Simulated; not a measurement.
# YPd3: pressure against volume per atom

Results calculated with an electronic-structure code, not measured. Periodic Kohn-Sham DFT of a crystal at fixed atoms; pressure and stress are positive in compression; the energy is the free energy less that of spherical unpolarised free atoms; site moments are those in the method's own spheres, positive along +z.

Cell of the first row (space group Pm-3m, No. 221):
```
YPd3
1.0
      3.9850     0.0000     0.0000
      0.0000     3.9850     0.0000
      0.0000     0.0000     3.9850
Y Pd
1 3
Direct
  0.00000 0.00000 0.00000
  0.00000 0.50000 0.50000
  0.50000 0.00000 0.50000
  0.50000 0.50000 0.00000
```

Settings of every row: method frozen-core PAW; functional LDA; relativity scalar; k mesh 8x8x8; filling fermi-dirac; smearing width 0.05 eV; wave cutoff 420 eV; paw set soft_2.

Atom start moment: 0 on all atoms.

Limits: PAW files made with PBE.

| row | volume per atom (Å³) | pressure (GPa) |
| --- | --- | --- |
| 1 | 15.82 | 3.893 |
| 2 | 16.157 | 0.282 |
| 3 | 16.493 | -2.914 |
| 4 | 16.662 | -4.373 |
| 5 | 16.83 | -5.747 |
| 6 | 16.998 | -7.039 |
| 7 | 17.167 | ? |
| 8 | 17.503 | -10.475 |
| 9 | 17.84 | -12.436 |

Question: what pressure should row 7 give?

Worked fit of pressure. Take u = (V_r/V)^(2/3) − 1 with V_r = 16.746 Å³ an atom, which is twice the finite (Eulerian) strain; such expansions in the strain, on which the Birch-Murnaghan equation of state is built, carry the rest volume and the bulk modulus. The shown rows have u = 0.03865, 0.02416, 0.0102, 0.00336, -0.00333, -0.00991, -0.02905, -0.04131. Least squares give pressure = −5.0725 + 204.969 × u + 673.36 × u² + 648 × u³ GPa; a parabola predicts inner rows, each left out in turn, worse (root mean square 0.01 against 0.0026 GPa). The rows lie off it by 0.000, 0.000, -0.003, 0.003, 0.001, -0.001, -0.001, 0.000. The pressure vanishes at u = 0.0230, or V = 16.19 Å³ an atom, and there the bulk modulus at fixed shape and fractions is B = −V dP/dV = (2/3)(1 + u) dP/du = 162 GPa. The withheld row has u = -0.01642, so the fit gives −5.0725 + 204.969 × (-0.01642) + 673.36 × (-0.01642)² + 648 × (-0.01642)³ = -8.259 GPa.

The calculation gave -8.255 GPa. The fit lies 0.004 GPa (0.024 % of the column's range) below it; its largest miss of a shown row is 0.003 GPa.

Timing: 9 timed runs behind this (inputs of 4 atoms) needed 6 to 24 s of wall time each (median 6.3 s), on one thread of Arm Neoverse V1. Launch command: `dft run input.yaml --threads 1 --pin off --max-ram 4096MiB --backend cpu --events-out ev --progress --plain --runs-dir out`. The hosts were shared with other jobs. The program was a development build.
